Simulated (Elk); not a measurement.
An Elk run on NdAs with settings drawn from a wide range, so not all are converged; totals and levels move with the basis, and no second program has checked them. Theory: DFT, AM05, all-electron APW+lo, Dirac cores, scalar-relativistic bands in Elk 11.2.3 with local patches. Elk's input is in atomic units.

Command: `OMP_NUM_THREADS=1 elk`

```
tasks
  0
  110
  115
  15
  21
  33
  43
  53
  73

xctype
  30

rgkmax
  9

gmaxvr
  10

lmaxapw
  6

lmaxo
  6

lmaxi
  4

nrmtscf
  1.5

nempty
  6

epspot
  1e-05

epsengy
  0.0001

maxscl
  100

swidth
  0.0005

stype
  3

lradstp
  4

mixtype
  1

hmaxvr
  6

reducebf
  0.5

spinpol
  .true.

tforce
  .true.

lorbcnd
  .true.

spincore
  .true.

sppath
  './'

avec
  0.00000000000 5.62949412526 5.62949412526
  5.62949412526 0.00000000000 5.62949412526
  5.62949412526 5.62949412526 0.00000000000

atoms
  2
  'Nd.in'
  1
  0.000000000000 0.000000000000 0.000000000000   0.000 0.000 -2.000
  'As.in'
  1
  0.500000000000 0.500000000000 0.500000000000   0.000 0.000 0.000

ngridk
  5 5 5

plot1d
  8 30
  0.0000000000 0.0000000000 0.0000000000
  0.5000000000 0.0000000000 0.5000000000
  0.6250000000 0.2500000000 0.6250000000
  0.3750000000 0.3750000000 0.7500000000
  0.0000000000 0.0000000000 0.0000000000
  0.5000000000 0.5000000000 0.5000000000
  0.5000000000 0.2500000000 0.7500000000
  0.5000000000 0.0000000000 0.5000000000

plot3d
  0 0 0
  1 0 0
  0 1 0
  0 0 1
  22 22 22
```

Muffin-tin radii in the species files: As 1.92, Nd 2.24 bohr.

The cell comes from COD entry 9008685, which wasn't checked; take it as a given geometry.

Problem. What does the run give?

Solution. It refused before any iteration.
```
Error(init0): requested spin-polarised run with spin-unpolarised
 exchange-correlation functional
```

Timing: the Elk run behind this (2 atoms in its input) lasted 0.02 s of wall time on one thread (processor not recorded).
